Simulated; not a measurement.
SrCu2As2:

```xyz
5
Lattice="-2.0928 2.0928 5.4109 2.0928 -2.0928 5.4109 2.0928 2.0928 -5.4109" Properties=species:S:1:pos:R:3 pbc="T T T"
Sr    0.0000    0.0000    0.0000
As    0.0000    0.0000    4.0070
As    0.0000    0.0000    6.8149
Cu    0.0000    2.0928    2.7055
Cu    2.0928    0.0000    2.7055
```

The cell is a database's computed one.

```yaml
Program: an electronic-structure code
Task: relaxation of cell and atoms
Functional: revPBE
Dispersion: D4
Potentials_or_basis: built-in PAW
Cutoff: "420 eV (not typed: the program's choice for these potentials)"
k_mesh: 9 × 9 × 9
Occupations: fermi-dirac, width 0.05 eV
Spin: no spin polarisation
```

At the start: volume 18.96 Å³/atom.

Q: How do energy, volume and symmetry change on relaxing?

A: It ends after 6 steps and the volume is 18.52 Å³/atom (-2.3 %); space group I4/mmm (No. 139, to 0.05 Å).

Step by step:
| step | energy change (eV) | largest force (eV/Å) | volume (Å³) |
| --- | --- | --- | --- |
| 1 | 0.0000 | 0.2171 | 94.79 |
| 2 | -0.0191 | 0.0485 | 92.10 |
| 3 | -0.0198 | 0.0002 | 92.57 |
| 4 | -0.0199 | 0.0004 | 92.58 |
| 5 | -0.0199 | 0.0003 | 92.58 |
| 6 | -0.0192 | 0.0002 | 92.58 |

Final structure:
```
Sr As Cu
1.0
    -2.06728    2.06728    5.41554
     2.06728   -2.06728    5.41554
     2.06728    2.06728   -5.41554
Sr As Cu
1 2 2
Direct
  0.00000 0.00000 0.00000
  0.37334 0.37334 0.00000
  0.62666 0.62666 0.00000
  0.75000 0.25000 0.50000
  0.25000 0.75000 0.50000
```

Caveat: the plane-wave basis is chosen anew once the cell has moved, so the energies of steps on either side of that aren't comparable; pairwise dispersion overbinds metals, which lowers pressure and volume; the PAW data sets come from PBE, with cores solved anew for the run's functional, which leaves a small shift of forces and pressure.

The revPBE+D4 cell relaxation behind this (5 atoms in its input) needed 39 s (wall time) on 2 threads of Intel Xeon Platinum 8488C (Sapphire Rapids), with a peak memory of 0.69 GiB. The command was `dft run input.yaml --threads 2 --pin off --max-ram 5632MiB --backend cpu --events-out ev --progress --plain --runs-dir out`. The host was shared, and the program was a development build.
